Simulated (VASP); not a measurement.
Write the native input for VASP 6.6.1 that does the following.

```yaml
Task: relaxation of cell and atoms
Functional: PBE
Dispersion: D3(BJ)
Potentials_or_basis: VASP PAW PBE potentials, release 64 (In_d, Te)
Cutoff: 600 eV
k_mesh: 12 × 12 × 12
Occupations: gaussian, width 0.1 eV
Spin: no spin polarisation
Dipole_correction: no
Further_INCAR_settings: ALGO = Normal; EDIFF = 1e-06; IBRION = 2; EDIFFG = -0.005; NSW = 70; ISIF = 3
```

The structure of InTe lies in POSCAR:

```
InTe
1.0
    0.0000000000      3.1433782211      3.1433782211
    3.1433782211      0.0000000000      3.1433782211
    3.1433782211      3.1433782211      0.0000000000
In Te
1 1
Direct
    0.0000000000      0.0000000000      0.0000000000
    0.5000000000      0.5000000000      0.5000000000
```

One way to write it, as run:

INCAR

```
SYSTEM = InTe
  PREC = Accurate
  ENCUT = 600
  EDIFF = 1E-6
  ISMEAR = 0
  SIGMA = 0.1
  LREAL = .FALSE.
  LASPH = .TRUE.
  NELM = 100
  ALGO = Normal
  ISIF = 3
  LWAVE = .FALSE.
  LCHARG = .FALSE.
  GGA = PE
  IVDW = 12
  IBRION = 2
  NSW = 70
  EDIFFG = -0.005
```

KPOINTS

```
regular mesh
0
G
  12 12 12
  0 0 0
```

Potentials or basis: VASP PAW PBE potentials, release 64 (In_d, Te).

Command:

```sh
$ cat potpaw_PBE.64/In_d/POTCAR potpaw_PBE.64/Te/POTCAR > POTCAR
$ mpirun -np 1 vasp_std > vasp.out
```

It gave:

- Relaxed volume: 29.57 Å³/atom
- Relaxed cell: a = 4.373 Å, b = 4.373 Å, c = 4.373 Å, α = 60.00°, β = 60.00°, γ = 60.00°
- Space group after relaxing (to 0.05 Å): Fm-3m (No. 225)
- Energy gained by relaxing: 9.8 meV/atom
- Ionic steps: 3
- Pressure after relaxing: 0.0 GPa
- Band gap on the k mesh: none (metal or under the smearing width)
- Dispersion energy per atom: -0.393 eV

Caveat: pairwise dispersion overbinds metals, which lowers pressure and volume.

Run time: 59 s on 1 thread of Intel(R) Xeon(R) 6975P-C (Granite Rapids) (shared host), peak memory 0.27 GiB.
